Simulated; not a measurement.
The system is Te.

```
CELL_PARAMETERS angstrom
4.45400 0.00000 0.00000
-2.22700 3.85728 0.00000
0.00000 0.00000 5.92400
ATOMIC_POSITIONS crystal
Te 0.73100 0.73100 0.00000
Te 0.00000 0.26900 0.66667
Te 0.26900 0.00000 0.33333
```

- Program: an electronic-structure code
- Task: relaxation of cell and atoms
- Functional: BLYP
- Potentials or basis: built-in PAW
- Cutoff: 420 eV (not typed: the program's choice for these potentials)
- k mesh: 7 × 7 × 5
- Occupations: fermi-dirac, width 0.05 eV
- Spin: no spin polarisation

At the start: volume 33.93 Å³/atom.

Question: How do energy, volume and symmetry change on relaxing?

Answer: It ends after 14 steps and the volume is 46.77 Å³/atom (+37.9 %); space group P3_121 (No. 152, to 0.05 Å).

The path:
```
step  energy change (eV)  largest force (eV/Å)  volume (Å³)
   1              0.0000                0.2203       101.78
   2             -0.1755                0.3311       116.49
   3             -0.2115                0.2375       117.02
   4             -0.2438                0.3510       123.48
   5             -0.2533                0.1405       131.87
   6             -0.2737                0.0330       128.17
   7             -0.2745                0.0160       130.74
   8             -0.2748                0.0001       130.47
   9             -0.2841                0.0007       130.47
  10             -0.2865                0.0010       132.64
  11             -0.2891                0.0153       137.80
  12             -0.2892                0.0001       138.60
  13             -0.2892                0.0002       140.32
  14             -0.2904                0.0002       140.32
```

Final structure:
```
CELL_PARAMETERS angstrom
5.23394 0.00000 0.00000
-2.61697 4.53272 0.00000
0.00000 0.00000 5.91469
ATOMIC_POSITIONS crystal
Te 0.77539 0.77539 0.00000
Te 0.00000 0.22461 0.66667
Te 0.22461 0.00000 0.33333
```

Caveat: the volume moved by over 15 %; the plane-wave basis is chosen anew once the cell has moved, so the energies of steps on either side of that aren't comparable; the volume moved by +38 % from the deposited cell, more than functionals usually miss; the PAW data sets come from PBE, with cores solved anew for the run's functional, which leaves a small shift of forces and pressure.

Cost: the BLYP cell relaxation behind this (3 atoms in its input) took 1.7 min of wall time on 2 threads of Intel Xeon at 2.7 GHz, with a peak memory of 0.46 GiB. Launch command: `dft run input.yaml --threads 2 --pin off --max-ram 5632MiB --backend cpu --events-out ev --progress --plain --runs-dir out`. The host was shared with other jobs. The program was a development build.
